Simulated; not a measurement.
What is wrong with this input? (BaAlSi)

Intended: BaAlSi, PBE, plane waves and PAW. The input:

```yaml
crystal:
  lattice:
    - [4.307614419, 0.0, 0.0]
    - [-2.1538072095, 3.7305035166, 0.0]
    - [0.0, 0.0, 5.22585497]
  atoms:
    - { symbol: Ba, position: [0.0, 0.0, 0.0] }
    - { symbol: Al, position: [0.6666666667, 0.3333333333, 0.5] }
    - { symbol: Si, position: [0.3333333333, 0.6666666667, 0.5] }
basis:
  ecutwfc: 420
kpoints:
  mp_grid: { grid: [12, 12, 8] }
hamiltonian:
  xc: pbe
  hubbard: { sites: [{ species: Al, l: f, u_eff: 4.0 }] }
scf:
  occupations: { method: gaussian, width: 0.1 }
output:
  forces: true
  stress: true
  eigenvalues: true
```

The program printed:

```text
Error: inconsistent input (hamiltonian.hubbard.sites[].l, hamiltonian.hubbard.sites[].shell): the file of Al doesn't list 4f, and it can't be added: PBE doesn't bind the shell 4f of the free atom, whose level lies at +1.02 eV. Type an atom or ion with it (hamiltonian.pseudopotentials.projection_atoms), take another file or name another shell
```

Problem. What is the cause?
A. A Hubbard U on a shell that the atom lacks
B. No empty bands beside a smearing
C. Lattice vectors converted from bohr twice
D. A total moment locked at a wrong value
E. Starting moments without spin polarisation

Solution. A. The term needs an orbital to project on. The cure is the entry removed.

Mended input, as a difference:

```diff
 hamiltonian:
-  hubbard: { sites: [{ species: Al, l: f, u_eff: 4.0 }] }
```

With the mended input the run converges and gives a pressure of -0.15 GPa, no gap.